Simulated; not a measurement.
GdNi:

```
Gd Ni
1.0
     1.88900   -5.18250    0.00000
     1.88900    5.18250    0.00000
     0.00000    0.00000    4.22100
Gd Ni
2 2
Cartesian
  1.8890 3.7314 3.1658
  1.8890 -3.7314 1.0553
  1.8890 0.7463 3.1658
  1.8890 -0.7463 1.0553
```

Base run:

- Program: an electronic-structure code
- Functional: BLYP
- Potentials or basis: built-in PAW
- Cutoff: 420 eV (not typed: the program's choice for these potentials)
- k mesh: 8 × 8 × 6
- Occupations: fermi-dirac, width 0.05 eV
- Spin: collinear spin, ferromagnetic start
- Starting moments: [7.0, 7.0, 1.0, 1.0] μB

Its results: band gap on the k mesh none (metal or under the smearing width); pressure 3.3 GPa; net moment 14.29 μB per cell; site moments Gd +6.95; Ni -0.00 μB; largest force 0.181 eV/Å.

**Question.** The run is repeated on the same cell with these changes: functional from BLYP to PBE; occupations from fermi-dirac, width 0.05 eV to gaussian, width 0.012 eV. What comes out?

**Answer.** Band gap on the k mesh none (metal or under the smearing width); pressure -0.2 GPa; net moment 14.49 μB per cell; site moments Gd +7.00; Ni -0.03 μB; largest force 0.122 eV/Å.

Caveats: spin-orbit coupling is left out, which moves the levels of the heavy elements; without U or exact exchange the f levels are misplaced, which can close gaps and shift moments and volumes; the PAW data sets come from PBE, with cores solved anew for the run's functional, which leaves a small shift of forces and pressure (some runs).

Wall-clock times with 4 atoms in the input: PBE single point, 23 s; BLYP band structure, 36 s. They ran on 2 threads of Intel Xeon Platinum 8488C (Sapphire Rapids). Launch command: `dft run input.yaml --threads 2 --pin off --max-ram 5632MiB --backend cpu --events-out ev --progress --plain --runs-dir out`. Each time covers all that its run computed. The hosts were shared with other jobs. The program was a development build.
